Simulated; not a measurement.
NaBi:

```xyz
2
Lattice="3.4052 0.0000 0.0000 0.0000 3.4052 0.0000 0.0000 0.0000 4.8671" Properties=species:S:1:pos:R:3 pbc="T T T"
Bi    0.0000    0.0000    0.0000
Na    1.7026    1.7026    2.4336
```

The cell is a database's computed one.

Base run:

* Program: an electronic-structure code
* Functional: PBE
* Potentials or basis: all-electron LAPW, scalar-relativistic
* Cutoff: 163 eV (chosen from the basis error)
* Basis error allowed: 0.001 eV/atom
* k mesh: 8 × 8 × 6
* Occupations: gaussian, width 0.018 eV
* Spin: no spin polarisation

Its results: band gap on the k mesh none (metal or under the smearing width); pressure 0.9 GPa.

Question: The run is repeated on the same cell with these changes: functional from PBE to BLYP; occupations from gaussian, width 0.018 eV to methfessel-paxton, width 0.2 eV. What comes out?

Answer: Band gap on the k mesh none (metal or under the smearing width); pressure 2.6 GPa.

Caveats: spin-orbit coupling is left out, which moves the levels of the heavy elements.

Time and hardware: of two timed runs behind this (inputs of 2 atoms), the shorter took 9 s of wall time and the longer 13 s, on one thread of Arm Neoverse V2 or Intel Xeon Platinum 8488C (Sapphire Rapids). For example: PBE single point, 13 s. The hosts were shared, and the program was a development build.
